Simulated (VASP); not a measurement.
AgBiSe2 under changes of volume

One of the cells (25.270 Å³/atom); the others are scaled copies at fixed shape and fractional positions:

```
CELL_PARAMETERS angstrom
2.09611 1.21019 6.64120
-2.09611 1.21019 6.64120
0.00000 -2.42037 6.64120
ATOMIC_POSITIONS crystal
Bi 0.50000 0.50000 0.50000
Ag 0.00000 0.00000 0.00000
Se 0.26000 0.26000 0.26000
Se 0.74000 0.74000 0.74000
```

- Program: VASP 6.6.1
- Functional: PBE
- Potentials or basis: VASP PAW PBE potentials, release 64 (Bi_d, Ag, Se)
- Cutoff: 520 eV
- k mesh: 8 × 8 × 8
- Occupations: fermi-dirac, width 0.05 eV
- Spin: no spin polarisation

```csv
volume (Å³/atom),energy over the lowest point (meV/atom),pressure (GPa),gap on the mesh (eV),largest force (eV/Å)
23.288,23.82,5.1,0.28,0.568
23.783,10.70,3.3,0.27,0.597
24.279,2.72,1.8,0.26,0.626
25.270,0.00,-0.9,0.25,0.679
25.765,?,?,?,?
26.261,11.85,-3.0,0.24,0.727
```

What does the run at 25.765 Å³/atom give?

Energy over the lowest point 4.31 meV/atom; pressure -2.0 GPa; gap on the mesh 0.24 eV; largest force 0.704 eV/Å.

Worked out: A Birch-Murnaghan fit of order 3 (a polynomial in V^(-2/3)) to the other rows has its minimum at 24.93 Å³/atom with B0 = V·E''(V) = 64 GPa and B' = 4.9 at fixed shape and positions, which overstates the stiffness. It gives 4.30 meV/atom at 25.765 Å³/atom, against the run's 4.31, and -dE/dV = -1.9 GPa, against -2.0. A straight line through the other rows of the gap, of slope -0.324 eV per unit of ln V, gives 0.24 eV, against the run's 0.24.

Energies are extrapolated to zero smearing.

Caveats: spin-orbit coupling is left out, which as a rule narrows the gap of such compounds by several tenths of an eV.

A mesh can miss the band edges.

Cost: 6 timed runs behind this (PBE equation of state; inputs of 4 atoms) took 5.3 to 5.5 min of wall time each (median 5.4 min), on one MPI rank of Intel Xeon Platinum 8559C (Emerald Rapids). Launch command: `mpirun -np 1 vasp_std > vasp.out`. The hosts were shared with other jobs.
